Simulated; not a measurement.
Response of YSe to small distortions

```
Y Se
1.0
     0.00000    2.87500    2.87500
     2.87500    0.00000    2.87500
     2.87500    2.87500    0.00000
Y Se
1 1
Direct
  0.00000 0.00000 0.00000
  0.50000 0.50000 0.50000
```

Atom numbers follow the list: Y1, Se2.

Conventional cell: a = 5.750 Å, b = 5.750 Å, c = 5.750 Å, α = 90.00°, β = 90.00°, γ = 90.00°. Around Y (atom 1) lie 6 Se at 2.88 Å. Se (atom 2) has 6 Y at 2.88 Å as nearest neighbours.

The cell is COD entry 1527462, as deposited and not checked against the literature; nothing was relaxed.

Spin polarisation is left out, and whether a magnetic state lies lower isn't shown here.

Computed with DFT, PBE, all-electron LAPW, scalar-relativistic.

Settings: a Γ-centred 7×7×7 k mesh, Fermi–Dirac smearing of 0.03 eV, basis error target 0.25 meV/atom, no spin polarisation.

The unchanged cell is at 0.89 GPa, so energy changes include a term −P ΔV where the volume moves.

In a metal, stresses and small energies carry noise from the k mesh.

x, y and z are the Cartesian axes of the cell as listed; fractional coordinates follow a strain, and an engineering shear is twice the off-diagonal strain component.

(1) One change gave: energy change +3 meV/atom; stress change (xx, yy, zz, yz, xz, xy) -3.05, -3.05, -0.65, 0.00, 0.00, 0.00 GPa, compression positive. Which change was it?
A. equal xy, yz and zx engineering shear strains of -3 %
B. x and y strained by +1.5 %, z held
C. atom 2 (Se) moved by (0.0462, 0.0462, 0.0462) Å

Results:

(1) B. For equal xy, yz and zx engineering shear strains of -3 %: energy change +2 meV/atom; stress change (xx, yy, zz, yz, xz, xy) 0.03, 0.03, 0.03, 0.48, 0.48, 0.48 GPa, compression positive. For atom 2 (Se) moved by (0.0462, 0.0462, 0.0462) Å: energy change +10 meV/atom; stress change (xx, yy, zz, yz, xz, xy) 0.22, 0.22, 0.22, -0.07, -0.07, -0.07 GPa, compression positive; change of the force on Se2 (-0.295, -0.295, -0.295) eV/Å.

Run times: 4 timed runs behind this (inputs of 2 atoms) needed 9.8 to 18 s of wall time each, on one thread (processor not recorded). The program was a development build.
